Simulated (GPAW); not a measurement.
# TePtSe (P3m1) in GPAW: notebook

One crystal, TePtSe, is run at these levels: PBEsol; tasks: relaxation of cell and atoms.

Everything below comes from runs of GPAW 26.7.0. Logs are shortened: lines on timing, memory, paths and dates and some standing lists are left out, and cuts for length are marked. The log counts tension as positive stress, the text compression.

### Step 1. The structure

The structure is trigonal, space group P3m1 (No. 156). Conventional cell: a = 3.908 Å, b = 3.908 Å, c = 5.342 Å, α = 90.00°, β = 90.00°, γ = 120.00°. Pt (site symmetry 3m) is surrounded by 3 Se at 2.59 Å and 3 Te at 2.65 Å. Te (site symmetry 3m) is surrounded by 3 Pt at 2.65 Å. Around Se (site symmetry 3m) lie 3 Pt at 2.59 Å.

The cell comes from a database or a generator and needn't be the stable form of this composition.

### Step 2. Relaxation of cell and atoms, PBEsol

Contents of run.py:

```python
from ase import Atoms
from ase.filters import FrechetCellFilter
from ase.io import write
from ase.optimize import BFGS
from gpaw import GPAW, PW, setup_paths

setup_paths.insert(0, '.')

atoms = Atoms(['Pt', 'Te', 'Se'],
              cell=[[3.9076674072, 0.0, 0.0],
                    [-1.9538337036, 3.3841392442, 0.0],
                    [0.0, 0.0, 5.34241448]],
              scaled_positions=[[0.3333333333, 0.6666666667, 0.99248566],
                                [0.0, 0.0, 0.25261467],
                                [0.6666666667, 0.3333333333, 0.75489867]],
              pbc=True)

calc = GPAW(mode=PW(600),
            xc='PBEsol',
            kpts={'size': (6, 6, 4), 'gamma': True},
            occupations={'name': 'fermi-dirac', 'width': 0.05},
            nbands=26,
            convergence={'density': 1e-05, 'forces': 0.0001},
            maxiter=150,
            txt='gpaw.txt')
atoms.calc = calc
opt = BFGS(FrechetCellFilter(atoms), trajectory='relax.traj', logfile='-')
done = opt.run(fmax=0.02, steps=60)
calc.write('gs.gpw')
write('result.traj', atoms)
print('Converged:', done)
print('Cell:', atoms.cell.cellpar().round(4))
print('Volume:', round(atoms.get_volume(), 4))
print(atoms.get_scaled_positions().round(5))
```

Potentials or basis: PAW data sets generated in the run's folder for this functional, pw.

On the command line:

```
$ gpaw-setup -f PBEsol Pt Se Te
$ OMP_NUM_THREADS=1 python run.py
```

gpaw.txt:

```text
__  _  _
 | _ |_)|_||  |
 |__||  | ||/\| - 26.7.0

Input parameters:
  mode=PW(ecut=600.0),
  convergence={'density': 1e-05, 'forces': 0.0001},
  kpts=MonkhorstPack(size=(6, 6, 4), gamma=True),
  maxiter=150,
  nbands=26,
  occupations=Occupations(name='fermi-dirac', width=0.05),
  xc=XC(name='PBEsol')

Diagonalizing LCAO Hamiltonian
Converting LCAO to pw mode

         Pt

             Se

       Te

Atoms  # Å, Bohr magnetons
|   | symbol |         x |        y |        z |    initial magnetic moments |
|---|--------|-----------|----------|----------|-----------------------------|
| 0 |     Pt | -0.000000 | 2.256093 | 5.302270 | ( 0.0000,  0.0000,  0.0000) |
| 1 |     Te |  0.000000 | 0.000000 | 1.349572 | ( 0.0000,  0.0000,  0.0000) |
| 2 |     Se |  1.953834 | 1.128046 | 4.032982 | ( 0.0000,  0.0000,  0.0000) |

Unit cell  # Å
| periodic |         x |        y |        z |  lengths |     angles |
|----------|-----------|----------|----------|----------|------------|
|      yes |  3.907667 | 0.000000 | 0.000000 | 3.907667 |  90.000000 |
|      yes | -1.953834 | 3.384139 | 0.000000 | 3.907667 |  90.000000 |
|      yes |  0.000000 | 0.000000 | 5.342414 | 5.342414 | 120.000000 |
[... 208 lines left out ...]
|          5 |         1.033 |     2.000 |
|          6 |         1.848 |     2.000 |
|          7 |         1.848 |     2.000 |
|          8 |         3.909 |     2.000 |
|          9 |         3.910 |     2.000 |
|         10 |         5.089 |     2.000 |
[... 8 lines left out ...]
|         19 |        14.227 |     0.000 |
|         20 |        17.387 |     0.000 |
|        ... |               |           |
|         25 |        19.034 |     0.000 |

No gap
No difference between direct/indirect transitions

Stress tensor  # eV/Ang^3
|        x |         y |         z |
|----------|-----------|-----------|
| 0.015403 |  0.000000 |  0.000000 |
| 0.000000 |  0.015403 | -0.000000 |
| 0.000000 | -0.000000 |  0.021586 |

Forces  # eV/Ang
|        x |        y |        z |
|----------|----------|----------|
|  0.00000 |  0.00000 | -0.00372 |  # Pt   0
| -0.00000 | -0.00000 | -0.04559 |  # Te   1
|  0.00000 |  0.00000 |  0.04928 |  # Se   2

Interpolating wave functions to new cell

         Pt

             Se

       Te
[... 221 lines left out ...]
|          5 |         1.073 |     2.000 |
|          6 |         1.885 |     2.000 |
|          7 |         1.885 |     2.000 |
|          8 |         3.962 |     2.000 |
|          9 |         3.962 |     2.000 |
|         10 |         5.159 |     2.000 |
[... 8 lines left out ...]
|         19 |        14.310 |     0.000 |
|         20 |        17.481 |     0.000 |
|        ... |               |           |
|         25 |        19.144 |     0.000 |

No gap
No difference between direct/indirect transitions

Stress tensor  # eV/Ang^3
|        x |        y |         z |
|----------|----------|-----------|
| 0.011230 | 0.000000 |  0.000000 |
| 0.000000 | 0.011230 | -0.000000 |
| 0.000000 | 0.000000 |  0.018433 |

Forces  # eV/Ang
|        x |        y |        z |
|----------|----------|----------|
|  0.00000 | -0.00000 | -0.01905 |  # Pt   0
| -0.00000 |  0.00000 |  0.03426 |  # Te   1
|  0.00000 |  0.00000 | -0.01526 |  # Se   2

Interpolating wave functions to new cell

         Pt

             Se

       Te
[... 1322 lines left out ...]
             Se

       Te

Atoms  # Å, Bohr magnetons
|   | symbol |         x |        y |        z |    initial magnetic moments |
|---|--------|-----------|----------|----------|-----------------------------|
| 0 |     Pt | -0.000000 | 2.239646 | 4.999262 | ( 0.0000,  0.0000,  0.0000) |
| 1 |     Te |  0.000000 | 0.000000 | 1.361437 | ( 0.0000,  0.0000,  0.0000) |
| 2 |     Se |  1.939590 | 1.119823 | 3.728942 | ( 0.0000,  0.0000,  0.0000) |

Unit cell  # Å
| periodic |         x |         y |        z |  lengths |     angles |
|----------|-----------|-----------|----------|----------|------------|
|      yes |  3.879180 | -0.000000 | 0.000000 | 3.879180 |  90.000000 |
|      yes | -1.939590 |  3.359469 | 0.000000 | 3.879180 |  90.000000 |
|      yes | -0.000000 |  0.000000 | 5.044831 | 5.044831 | 120.000000 |

Number of symmetries: 6
Symmetry operations  # r_c * U_cc + t_c -> r_c
|   | kind |            matrix            |
|---|------|------------------------------|
| 0 |  σ   |  1, 1, 0,  0,-1, 0,  0, 0, 1 |
| 1 |  E   |  1, 0, 0,  0, 1, 0,  0, 0, 1 |
| 2 |  C3  |  0, 1, 0, -1,-1, 0,  0, 0, 1 |
| 3 |  σ   |  0,-1, 0, -1, 0, 0,  0, 0, 1 |
| 4 |  σ   | -1, 0, 0,  1, 1, 0,  0, 0, 1 |
| 5 |  C3  | -1,-1, 0,  1, 0, 0,  0, 0, 1 |

BZ-sampling:
  Number of BZ points: 144
  Number of IBZ points: 24
[... 760 lines left out ...]
             Se

       Te

Atoms  # Å, Bohr magnetons
|   | symbol |         x |        y |        z |    initial magnetic moments |
|---|--------|-----------|----------|----------|-----------------------------|
| 0 |     Pt | -0.000000 | 2.251172 | 4.930152 | ( 0.0000,  0.0000,  0.0000) |
| 1 |     Te |  0.000000 | 0.000000 | 1.333276 | ( 0.0000,  0.0000,  0.0000) |
| 2 |     Se |  1.949572 | 1.125586 | 3.667790 | ( 0.0000,  0.0000,  0.0000) |

Unit cell  # Å
| periodic |         x |         y |         z |  lengths |     angles |
|----------|-----------|-----------|-----------|----------|------------|
|      yes |  3.899145 | -0.000000 | -0.000000 | 3.899145 |  90.000000 |
|      yes | -1.949572 |  3.376758 |  0.000000 | 3.899145 |  90.000000 |
|      yes | -0.000000 |  0.000000 |  4.965621 | 4.965621 | 120.000000 |

Number of symmetries: 6
Symmetry operations  # r_c * U_cc + t_c -> r_c
|   | kind |            matrix            |
|---|------|------------------------------|
| 0 |  σ   |  1, 1, 0,  0,-1, 0,  0, 0, 1 |
| 1 |  E   |  1, 0, 0,  0, 1, 0,  0, 0, 1 |
| 2 |  C3  |  0, 1, 0, -1,-1, 0,  0, 0, 1 |
| 3 |  σ   |  0,-1, 0, -1, 0, 0,  0, 0, 1 |
| 4 |  σ   | -1, 0, 0,  1, 1, 0,  0, 0, 1 |
| 5 |  C3  | -1,-1, 0,  1, 0, 0,  0, 0, 1 |

BZ-sampling:
  Number of BZ points: 144
  Number of IBZ points: 24
[... 759 lines left out ...]
             Se

       Te

Atoms  # Å, Bohr magnetons
|   | symbol |         x |        y |        z |    initial magnetic moments |
|---|--------|-----------|----------|----------|-----------------------------|
| 0 |     Pt | -0.000000 | 2.254265 | 4.911739 | ( 0.0000,  0.0000,  0.0000) |
| 1 |     Te |  0.000000 | 0.000000 | 1.330150 | ( 0.0000,  0.0000,  0.0000) |
| 2 |     Se |  1.952251 | 1.127133 | 3.665506 | ( 0.0000,  0.0000,  0.0000) |

Unit cell  # Å
| periodic |         x |         y |        z |  lengths |     angles |
|----------|-----------|-----------|----------|----------|------------|
|      yes |  3.904502 | -0.000000 | 0.000000 | 3.904502 |  90.000000 |
|      yes | -1.952251 |  3.381398 | 0.000000 | 3.904502 |  90.000000 |
|      yes | -0.000000 |  0.000000 | 4.953711 | 4.953711 | 120.000000 |

Number of symmetries: 6
Symmetry operations  # r_c * U_cc + t_c -> r_c
|   | kind |            matrix            |
|---|------|------------------------------|
| 0 |  σ   |  1, 1, 0,  0,-1, 0,  0, 0, 1 |
| 1 |  E   |  1, 0, 0,  0, 1, 0,  0, 0, 1 |
| 2 |  C3  |  0, 1, 0, -1,-1, 0,  0, 0, 1 |
| 3 |  σ   |  0,-1, 0, -1, 0, 0,  0, 0, 1 |
| 4 |  σ   | -1, 0, 0,  1, 1, 0,  0, 0, 1 |
| 5 |  C3  | -1,-1, 0,  1, 0, 0,  0, 0, 1 |

BZ-sampling:
  Number of BZ points: 144
  Number of IBZ points: 24
[... 213 lines left out ...]
Stress tensor  # eV/Ang^3
|         x |         y |         z |
|-----------|-----------|-----------|
| -0.000303 |  0.000000 | -0.000000 |
|  0.000000 | -0.000303 |  0.000000 |
| -0.000000 |  0.000000 | -0.000273 |

Forces  # eV/Ang
|        x |        y |        z |
|----------|----------|----------|
| -0.00000 | -0.00000 | -0.00154 |  # Pt   0
|  0.00000 |  0.00000 |  0.00727 |  # Te   1
|  0.00000 |  0.00000 | -0.00581 |  # Se   2

# Writing to gs.gpw (mode='')
```

Run time: 7 min. Hardware: 1 thread of Arm Neoverse V1, shared host; peak memory 0.32 GiB.

Results:

| Item | Value |
| --- | --- |
| Free energy | -15.9564 eV |
| Relaxed volume | 21.80 Å³/atom |
| Relaxed cell | a = 3.905 Å, b = 3.905 Å, c = 4.954 Å, α = 90.00°, β = 90.00°, γ = 120.00° |
| Space group after relaxing (to 0.05 Å) | P3m1 (No. 156) |
| Energy gained by relaxing | 22.1 meV/atom |
| Ionic steps | 14 |
| Pressure after relaxing | 0.0 GPa |
| Largest force after relaxing | 0.007 eV/Å |
| Band gap on the k mesh | none (metal or under the smearing width) |

Forces on the atoms (eV/Å):
```
Pt   0.000  0.000 -0.002
Te   0.000  0.000  0.007
Se   0.000  0.000 -0.006
```

The path:
```csv
step,energy change (eV),largest force (eV/Å),pressure (GPa),volume (Å³)
1,0.0000,0.0493,-2.80,70.65
2,-0.0067,0.0343,-2.18,70.23
3,-0.0193,0.3021,0.09,68.67
4,-0.0224,0.3063,0.32,68.37
5,-0.0465,0.2273,2.20,64.97
6,-0.0529,0.1522,1.09,65.55
7,-0.0579,0.1765,-0.05,65.72
8,-0.0597,0.1763,-0.29,65.74
9,-0.0633,0.1605,-0.40,65.62
10,-0.0647,0.1395,-0.18,65.49
11,-0.0655,0.1235,0.09,65.38
12,-0.0661,0.0836,0.21,65.34
13,-0.0664,0.0303,0.16,65.36
14,-0.0664,0.0073,0.05,65.40
```

Final structure:
```
Pt Te Se
1.0
     3.90450    0.00000    0.00000
    -1.95225    3.38140    0.00000
     0.00000    0.00000    4.95371
Pt Te Se
1 1 1
Direct
  0.33333 0.66667 0.99153
  0.00000 0.00000 0.26852
  0.66667 0.33333 0.73995
```

Caveat: the real-space grid changes only in steps as the cell moves. Spin-orbit coupling is left out, which matters for the levels of Pt, Te.

(Part 1 of 2 ends here.)
